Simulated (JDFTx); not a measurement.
**Th under changes of volume**

One of the cells (35.408 Å³/atom); the others are scaled copies at fixed shape and fractional positions:

```
Th
1.0
    -2.06861    2.06861    2.06861
     2.06861   -2.06861    2.06861
     2.06861    2.06861   -2.06861
Th
1
Cartesian
  0.0000 0.0000 0.0000
```

This isn't the form of Th at room conditions, which is fcc.

```yaml
Program: JDFTx 1.7.0 (patched build)
Functional: PBE
Potentials_or_basis: unnamed-code-NC-SR-PBE
Cutoff: 952 eV
Density_cutoff: 3810 eV
k_mesh: 9 × 9 × 9
Occupations: fermi-dirac, width 0.05 eV
Spin: no spin polarisation
```

```tsv
volume (Å³/atom)	energy over the lowest point (meV/atom)	pressure (GPa)
33.325	0.00	-1.6
34.019	9.58	-2.5
34.713	?	?
35.408	39.83	-4.2
36.102	59.97	-5.0
36.796	83.16	-5.7
```

What does the run at 34.713 Å³/atom give?

Energy over the lowest point 22.97 meV/atom; pressure -3.4 GPa.

Worked out: A Birch-Murnaghan fit of order 3 (a polynomial in V^(-2/3)) to the other rows has no minimum within the range. It gives 22.93 meV/atom at 34.713 Å³/atom, against the run's 22.97, and -dE/dV = -3.5 GPa, against -3.4.

Energies are extrapolated to zero smearing.

Time and hardware: 6 timed runs behind this (PBE equation of state) needed 2.1 to 3 min of wall time each (median 2.6 min), on one thread of Arm Neoverse V1. Launch command: `jdftx -c 1 -i Th.in -o Th.out`. The hosts were shared with other jobs.
